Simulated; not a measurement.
# Time and memory for CaH12Cl2O6

```yaml
crystal:
  lattice:
    - [7.8840548238, 0.0, 0.0]
    - [-3.9420274119, 6.8277917622, 0.0]
    - [0.0, 0.0, 4.03028]
  atoms:
    - { symbol: Ca, position: [0.0, 0.0, 0.0] }
    - { symbol: H, position: [0.113832, 0.765684, 0.519378] }
    - { symbol: H, position: [0.234316, 0.348148, 0.519378] }
    - { symbol: H, position: [0.651852, 0.886168, 0.519378] }
    - { symbol: H, position: [0.348148, 0.234316, 0.480622] }
    - { symbol: H, position: [0.886168, 0.651852, 0.480622] }
    - { symbol: H, position: [0.765684, 0.113832, 0.480622] }
    - { symbol: H, position: [0.100136, 0.436148, 0.099618] }
    - { symbol: H, position: [0.563852, 0.663988, 0.099618] }
    - { symbol: H, position: [0.336012, 0.899864, 0.099618] }
    - { symbol: H, position: [0.436148, 0.100136, 0.900382] }
    - { symbol: H, position: [0.899864, 0.336012, 0.900382] }
    - { symbol: H, position: [0.663988, 0.563852, 0.900382] }
    - { symbol: Cl, position: [0.6666666667, 0.3333333333, 0.600608] }
    - { symbol: Cl, position: [0.3333333333, 0.6666666667, 0.399392] }
    - { symbol: O, position: [0.214698, 0.214698, 0.5] }
    - { symbol: O, position: [0.0, 0.785302, 0.5] }
    - { symbol: O, position: [0.785302, 0.0, 0.5] }
    - { symbol: O, position: [0.688507, 0.688507, 0.0] }
    - { symbol: O, position: [0.0, 0.311493, 0.0] }
    - { symbol: O, position: [0.311493, 0.0, 0.0] }
kpoints:
  mp_grid: { grid: [3, 3, 5] }
scf:
  occupations: { method: fermi_dirac, width: 0.02 }
hamiltonian:
  xc: r2scan
  pseudopotentials: { kind: paw }
output:
  forces: true
  stress: true
  populations: true
  efg:
    quadrupole_moments_barn: { Ca: -0.0408, H: 0.00285783, Cl: -0.08112, O: -0.02558 }
    contact_densities: true
  write_density: true
  write_potential: true
  elf: true
  volumetric_format: npy
```

```sh
dft run input.yaml --threads 1 --pin off --max-ram 2560MiB --backend cpu --events-out ev --progress --plain --runs-dir out
```

It runs on 1 thread of Intel Xeon Platinum 8259CL CPU @ 2.50GHz (Skylake/Cascade Lake) (x86_64; 16 cores open to the job, memory cap 2.5 GiB, no GPU), a shared host with a load of 0.4 a core.

(1) Estimate the wall time and the peak memory.

Results:

(1) About 42 s of wall time (41 s of CPU time) and 0.94 GiB. The run holds 72 valence electrons in 57 bands, about 5529 plane waves a k-point and 11 irreducible k-points, and took 8 SCF iterations. Times on a shared host vary by tens of per cent.
